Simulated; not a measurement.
Zone-centre phonons of Ni₃Sn at 15 GPa: input and output

All numbers below come from DFT PBE, scalar-relativistic, plane waves, PAW.

Launched with:
```bash
dft run input.yaml --threads 2 --pin off --max-ram 7168MiB --backend cpu --events-out ev --progress --plain --runs-dir out
```

Input (bare energies are in eV):
```yaml
crystal:
  lattice:
    - [0.0, 2.8967665682, 2.8967665682]
    - [2.8967665682, 0.0, 2.8967665682]
    - [2.8967665682, 2.8967665682, 0.0]
  atoms:
    - { symbol: Ni, position: [0.5, 0.5, 0.5] }
    - { symbol: Ni, position: [0.25, 0.25, 0.25] }
    - { symbol: Ni, position: [0.75, 0.75, 0.75] }
    - { symbol: Sn, position: [0.0, 0.0, 0.0] }
basis:
  ecutwfc: 420
kpoints:
  mp_grid: { grid: [12, 12, 12] }
hamiltonian:
  xc: pbe
scf:
  occupations: { method: fermi_dirac, width: 0.15 }
output:
  eigenvalues: true
phonons:
  method: dfpt
  eigenvectors: true
```

Results section of the output:
```
--- Phonons (Γ-DFPT): 3 representative perturbations + reference, on 163 of 1728 k-points (Σ response iterations 11) ---
  k mesh reduced under 8 symmetry operations, with k and −k counted as one. Each operation leaves every solved displacement unchanged or reverses it
  ASR residual: 9.652e-4 → 0.000e0 eV/Å²; symmetrization residual: 6.882e-6 eV/Å²
  ASR residual per site (eV/Å²): 9.46e-4 9.65e-4 9.65e-4 5.57e-5
  Γ frequencies (cm⁻¹): 0.00 0.00 0.00 190.62 190.62 190.62 198.06 198.06 198.06 260.91 260.91 260.91
  non-analytic LO–TO correction: not included (Born effective charges unavailable; polar crystals: no LO–TO splitting at Γ)
```

Time: 76 s on 2 threads of Intel(R) Xeon(R) Processor @ 2.70GHz (shared host), peak memory 1.4 GiB.

In a metal, frequencies and elastic constants depend on the k mesh and the smearing, soft modes and shear constants most. Spin polarisation was left out, and a magnetic state may lie lower. Other phases may be more stable at this pressure.